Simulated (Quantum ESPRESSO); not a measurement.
# ZrPbO3 in Quantum ESPRESSO: the effect of target pressure

Crystal: ZrPbO3.

```
CELL_PARAMETERS angstrom
4.13400 0.00000 0.00000
0.00000 2.94500 2.94850
0.00000 -2.94500 2.94850
ATOMIC_POSITIONS crystal
Pb 0.00000 0.00000 0.00000
Zr 0.50000 0.53100 0.53100
O 0.00000 0.52000 0.52000
O 0.50000 0.03800 0.51800
O 0.50000 0.51800 0.03800
```

Alike in all runs:

| Item | Value |
| --- | --- |
| Program | Quantum ESPRESSO 7.5 |
| Task | phonons |
| Functional | PBEsol |
| Potentials or basis | PseudoDojo 0.4.1 SR PBEsol standard |
| Cutoff | 1143 eV |
| Density cutoff | 4572 eV |
| k mesh | 2 × 2 × 2, shifted |
| Occupations | fermi-dirac, width 0.05 eV |
| Spin | no spin polarisation |

Each run relaxes the cell or the atoms first.

One run gave: relaxed volume 14.05 Å³/atom; dielectric constant 7.17 mean; highest phonon frequency 573 cm⁻¹. Which target pressure did it use?
A. 10 GPa
B. 5 GPa
C. 20 GPa
D. 0 GPa
E. 40 GPa

B.

| target pressure | relaxed volume (Å³/atom) | dielectric constant (mean) | highest phonon frequency (cm⁻¹) |
| --- | --- | --- | --- |
| 0 GPa | 14.51 | 6.93 | 531 |
| 5 GPa | 14.05 | 7.17 | 573 |
| 10 GPa | 13.66 | 7.41 | 612 |
| 20 GPa | 13.01 | 7.85 | 682 |
| 40 GPa | 12.08 | 8.62 | 793 |

Caveats: all runs use coarse meshes; some modes are imaginary; the cell is more than 3 GPa from zero pressure, which shifts response properties (some runs); the volume moved by over 15 % at a fixed basis, so the end points are rough (some runs).

Runs at the PBE level aren't shown here.

Timing: 5 timed runs behind this (PBEsol phonon) took 8.5 to 9.6 min of wall time each (median 9.2 min), on one thread of Arm Neoverse V1. The hosts were shared, so the times are rough.
